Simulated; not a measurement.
**An inverse problem**

Cell vectors (Å):

```
3.8370 0.0000 0.0000
0.0000 3.8370 0.0000
0.0000 0.0000 3.8370
```

| atom | a | b | c |
| --- | --- | --- | --- |
| Tl | 0.0000 | 0.0000 | 0.0000 |
| X | 0.5000 | 0.5000 | 0.5000 |

The calculation used r²SCAN, all-electron LAPW, scalar-relativistic. k mesh 6×6×6, strains of ±0.008, fixed occupations.

Elastic constants of a crystal by Kohn-Sham DFT: slopes of the stress over finite engineering strains of the given cell, Voigt indices, Cartesian axes as in the cell vectors.

```
index  elastic (GPa)
   11           47.5
   12           18.7
   44            9.6
```

**Question.** All X atoms are one element. Which one was computed?

**Answer.** Cl; the crystal is TlCl (Pm-3m).

Limits of these numbers: no spin-orbit coupling on heavy atoms.

Run time: the r2SCAN elastic-constant run behind this (2 atoms in its input) needed 67 s on one thread of Arm Neoverse V1, with a peak memory of 0.41 GiB. The host was shared, and the program was a development build.
